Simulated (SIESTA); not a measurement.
An input for SIESTA 5.4.2 (ScS):

File ScS.fdf:

```
SystemName                      ScS
SystemLabel                     ScS
NumberOfSpecies                 2
NumberOfAtoms                   2
%block ChemicalSpeciesLabel
  1  21 Sc
  2  16 S
%endblock ChemicalSpeciesLabel

LatticeConstant                 3.6529136300 Ang
%block LatticeParameters
  1.0000000000 1.0000000000 1.0000000000 59.9999999999 59.9999999998 59.9999999999
%endblock LatticeParameters
AtomicCoordinatesFormat         Fractional
%block AtomicCoordinatesAndAtomicSpecies
     0.5009220000     0.4999670000     0.5140500000  1  Sc
     0.0326510000    -0.0268390000     0.0097990000  2  S
%endblock AtomicCoordinatesAndAtomicSpecies

%block kgrid.MonkhorstPack
    9   0   0  0.5
    0   9   0  0.5
    0   0   9  0.5
%endblock kgrid.MonkhorstPack
XC.Functional                   LDA
XC.Authors                      PW92
PAO.BasisSize                   TZP
PAO.EnergyShift                 0.002 Ry
Mesh.Cutoff                     800 Ry
PAO.BasisType                   splitgauss
OccupationFunction              FD
ElectronicTemperature           0.05 eV
MaxSCFIterations                120
SCF.MustConverge                false
SCF.Mixer.Method                Pulay
SCF.Mixer.Weight                0.25
SCF.Mixer.History               8
SCF.DM.Tolerance                5.0e-05
SCF.H.Tolerance                 1.0e-03 eV
Diag.Algorithm                  Expert
WriteForces                     true
Charge.Mulliken                 end
```

Potentials or basis: PseudoDojo 0.4 standard (LDA files), TZP (energy shift 0.002 Ry).

The run is started by

```console
$ siesta ScS.fdf > ScS.out 2>&1
```

**Question.** Does this run start?

**Answer.** The run stopped without a result. It printed:

ScS.out:

```text
Version         : 5.4.2

                           ***********************
                           *  WELCOME TO SIESTA  *
                           ***********************

 NOTE: Siesta V5 introduces some new defaults for basis-set generation
 NOTE: which might lead to slightly different numerical results.
 NOTE: Please see the manual for full details and compatibility measures.

[... 580 lines left out ...]
DM filled with atomic data:

InitMesh: MESH = 54 x 54 x 54 = 157464
InitMesh: Mesh cutoff (required, used) =   800.000   905.945 Ry
           4
cdiag: Error in Cholesky factorisation
Stopping Program from Node:    0
cdiag: Error in Cholesky factorisation
Stopping Program from Node:    0

Program received signal SIGABRT: Process abort signal.

Backtrace for this error:
```

The LDA single point behind this (2 atoms in its input) lasted 17 s of wall time on one thread of Arm Neoverse V2. The host was shared with other jobs.
